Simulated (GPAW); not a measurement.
Write an ASE script for GPAW 26.7.0 that does the following.

* Task: equation of state
* Functional: PBE
* Potentials or basis: GPAW PAW data sets (gpaw-data 1.2.1)
* Basis: fd
* Grid spacing: 0.16 Å
* k mesh: 8 × 8 × 8
* Occupations: fermi-dirac, width 0.05 eV
* Spin: no spin polarisation
* Maxiter: 150
* Eos scales: [0.94, 0.96, 0.98, 1.0, 1.02, 1.04, 1.06]

The structure of TaC lies in TaC.cif:

```cif
data_TaC
_cell_length_a 4.44600000
_cell_length_b 4.44600000
_cell_length_c 4.44600000
_cell_angle_alpha 90.00000000
_cell_angle_beta 90.00000000
_cell_angle_gamma 90.00000000
_space_group_name_H-M_alt 'Fm-3m'
_space_group_name_Hall '-F 4 2 3'
_space_group_IT_number 225
loop_
_space_group_symop_operation_xyz
'x,y,z'
'-x,-y,-z'
'-y,x,z'
'y,-x,-z'
'-x,-y,z'
'x,y,-z'
'y,-x,z'
'-y,x,-z'
'x,-y,-z'
'-x,y,z'
'-y,-x,-z'
'y,x,z'
'-x,y,-z'
'x,-y,z'
'y,x,-z'
'-y,-x,z'
'z,x,y'
'-z,-x,-y'
'z,-y,x'
'-z,y,-x'
'z,-x,-y'
'-z,x,y'
'z,y,-x'
'-z,-y,x'
'-z,x,-y'
'z,-x,y'
'-z,-y,-x'
'z,y,x'
'-z,-x,y'
'z,x,-y'
'-z,y,x'
'z,-y,-x'
'y,z,x'
'-y,-z,-x'
'x,z,-y'
'-x,-z,y'
'-y,z,-x'
'y,-z,x'
'-x,z,y'
'x,-z,-y'
'-y,-z,x'
'y,z,-x'
'-x,-z,-y'
'x,z,y'
'y,-z,-x'
'-y,z,x'
'x,-z,y'
'-x,z,-y'
'x,y+1/2,z+1/2'
'-x,-y+1/2,-z+1/2'
'-y,x+1/2,z+1/2'
'y,-x+1/2,-z+1/2'
'-x,-y+1/2,z+1/2'
'x,y+1/2,-z+1/2'
'y,-x+1/2,z+1/2'
'-y,x+1/2,-z+1/2'
'x,-y+1/2,-z+1/2'
'-x,y+1/2,z+1/2'
'-y,-x+1/2,-z+1/2'
'y,x+1/2,z+1/2'
'-x,y+1/2,-z+1/2'
'x,-y+1/2,z+1/2'
'y,x+1/2,-z+1/2'
'-y,-x+1/2,z+1/2'
'z,x+1/2,y+1/2'
'-z,-x+1/2,-y+1/2'
'z,-y+1/2,x+1/2'
'-z,y+1/2,-x+1/2'
'z,-x+1/2,-y+1/2'
'-z,x+1/2,y+1/2'
'z,y+1/2,-x+1/2'
'-z,-y+1/2,x+1/2'
'-z,x+1/2,-y+1/2'
'z,-x+1/2,y+1/2'
'-z,-y+1/2,-x+1/2'
'z,y+1/2,x+1/2'
'-z,-x+1/2,y+1/2'
'z,x+1/2,-y+1/2'
'-z,y+1/2,x+1/2'
'z,-y+1/2,-x+1/2'
'y,z+1/2,x+1/2'
'-y,-z+1/2,-x+1/2'
'x,z+1/2,-y+1/2'
'-x,-z+1/2,y+1/2'
'-y,z+1/2,-x+1/2'
'y,-z+1/2,x+1/2'
'-x,z+1/2,y+1/2'
'x,-z+1/2,-y+1/2'
'-y,-z+1/2,x+1/2'
'y,z+1/2,-x+1/2'
'-x,-z+1/2,-y+1/2'
'x,z+1/2,y+1/2'
'y,-z+1/2,-x+1/2'
'-y,z+1/2,x+1/2'
'x,-z+1/2,y+1/2'
'-x,z+1/2,-y+1/2'
'x+1/2,y,z+1/2'
'-x+1/2,-y,-z+1/2'
'-y+1/2,x,z+1/2'
'y+1/2,-x,-z+1/2'
'-x+1/2,-y,z+1/2'
'x+1/2,y,-z+1/2'
'y+1/2,-x,z+1/2'
'-y+1/2,x,-z+1/2'
'x+1/2,-y,-z+1/2'
'-x+1/2,y,z+1/2'
'-y+1/2,-x,-z+1/2'
'y+1/2,x,z+1/2'
'-x+1/2,y,-z+1/2'
'x+1/2,-y,z+1/2'
'y+1/2,x,-z+1/2'
'-y+1/2,-x,z+1/2'
'z+1/2,x,y+1/2'
'-z+1/2,-x,-y+1/2'
'z+1/2,-y,x+1/2'
'-z+1/2,y,-x+1/2'
'z+1/2,-x,-y+1/2'
'-z+1/2,x,y+1/2'
'z+1/2,y,-x+1/2'
'-z+1/2,-y,x+1/2'
'-z+1/2,x,-y+1/2'
'z+1/2,-x,y+1/2'
'-z+1/2,-y,-x+1/2'
'z+1/2,y,x+1/2'
'-z+1/2,-x,y+1/2'
'z+1/2,x,-y+1/2'
'-z+1/2,y,x+1/2'
'z+1/2,-y,-x+1/2'
'y+1/2,z,x+1/2'
'-y+1/2,-z,-x+1/2'
'x+1/2,z,-y+1/2'
'-x+1/2,-z,y+1/2'
'-y+1/2,z,-x+1/2'
'y+1/2,-z,x+1/2'
'-x+1/2,z,y+1/2'
'x+1/2,-z,-y+1/2'
'-y+1/2,-z,x+1/2'
'y+1/2,z,-x+1/2'
'-x+1/2,-z,-y+1/2'
'x+1/2,z,y+1/2'
'y+1/2,-z,-x+1/2'
'-y+1/2,z,x+1/2'
'x+1/2,-z,y+1/2'
'-x+1/2,z,-y+1/2'
'x+1/2,y+1/2,z'
'-x+1/2,-y+1/2,-z'
'-y+1/2,x+1/2,z'
'y+1/2,-x+1/2,-z'
'-x+1/2,-y+1/2,z'
'x+1/2,y+1/2,-z'
'y+1/2,-x+1/2,z'
'-y+1/2,x+1/2,-z'
'x+1/2,-y+1/2,-z'
'-x+1/2,y+1/2,z'
'-y+1/2,-x+1/2,-z'
'y+1/2,x+1/2,z'
'-x+1/2,y+1/2,-z'
'x+1/2,-y+1/2,z'
'y+1/2,x+1/2,-z'
'-y+1/2,-x+1/2,z'
'z+1/2,x+1/2,y'
'-z+1/2,-x+1/2,-y'
'z+1/2,-y+1/2,x'
'-z+1/2,y+1/2,-x'
'z+1/2,-x+1/2,-y'
'-z+1/2,x+1/2,y'
'z+1/2,y+1/2,-x'
'-z+1/2,-y+1/2,x'
'-z+1/2,x+1/2,-y'
'z+1/2,-x+1/2,y'
'-z+1/2,-y+1/2,-x'
'z+1/2,y+1/2,x'
'-z+1/2,-x+1/2,y'
'z+1/2,x+1/2,-y'
'-z+1/2,y+1/2,x'
'z+1/2,-y+1/2,-x'
'y+1/2,z+1/2,x'
'-y+1/2,-z+1/2,-x'
'x+1/2,z+1/2,-y'
'-x+1/2,-z+1/2,y'
'-y+1/2,z+1/2,-x'
'y+1/2,-z+1/2,x'
'-x+1/2,z+1/2,y'
'x+1/2,-z+1/2,-y'
'-y+1/2,-z+1/2,x'
'y+1/2,z+1/2,-x'
'-x+1/2,-z+1/2,-y'
'x+1/2,z+1/2,y'
'y+1/2,-z+1/2,-x'
'-y+1/2,z+1/2,x'
'x+1/2,-z+1/2,y'
'-x+1/2,z+1/2,-y'
loop_
_atom_site_label
_atom_site_type_symbol
_atom_site_symmetry_multiplicity
_atom_site_Wyckoff_symbol
_atom_site_fract_x
_atom_site_fract_y
_atom_site_fract_z
_atom_site_occupancy
Ta1 Ta 4 a 0.0000000000 0.0000000000 0.0000000000 1
C1 C 4 b 0.5000000000 0.0000000000 0.0000000000 1
```

One way to write it, as run:

run.py

```python
import spglib
from ase import Atoms
from ase.eos import EquationOfState
from ase.io import Trajectory, read
from ase.units import GPa
from gpaw import GPAW

atoms = read('TaC.cif')
cell, positions, numbers = spglib.find_primitive(
    (atoms.cell[:], atoms.get_scaled_positions(), atoms.numbers), symprec=1e-4)
atoms = Atoms(numbers, cell=cell, scaled_positions=positions, pbc=True)

traj = Trajectory('eos.traj', 'w')
volumes, energies = [], []
for x in [0.94, 0.96, 0.98, 1.0, 1.02, 1.04, 1.06]:
    a = atoms.copy()
    a.set_cell(atoms.cell * x**(1 / 3), scale_atoms=True)
    calc = GPAW(mode='fd',
                h=0.16,
                xc='PBE',
                kpts={'size': (8, 8, 8), 'gamma': True},
                occupations={'name': 'fermi-dirac', 'width': 0.05},
                nbands=19,
                convergence={'density': 1e-05, 'energy': 1e-05},
                maxiter=150,
                txt=f'eos-{x:.2f}.txt')
    a.calc = calc
    energies.append(a.get_potential_energy(force_consistent=True))
    volumes.append(a.get_volume())
    calc.write(f'eos-{x:.2f}.gpw')
    traj.write(a)
    print(f'{x:.2f} {volumes[-1]:10.4f} A^3 {energies[-1]:14.6f} eV', flush=True)

v0, e0, B = EquationOfState(volumes, energies, eos='birchmurnaghan').fit()
print(f'V0 = {v0:.4f} A^3, E0 = {e0:.6f} eV, B0 = {B / GPa:.2f} GPa')
```

Potentials or basis: GPAW PAW data sets (gpaw-data 1.2.1), fd.

The run is started by

```console
$ OMP_NUM_THREADS=1 python run.py
```

Results of the run:

The equilibrium volume is 11.23 Å³/atom and the bulk modulus is 323 GPa. The pressure derivative of the bulk modulus is 4.2.

Run time: 2.5 min on 1 thread of Arm Neoverse V1 (shared host), peak memory 0.39 GiB.
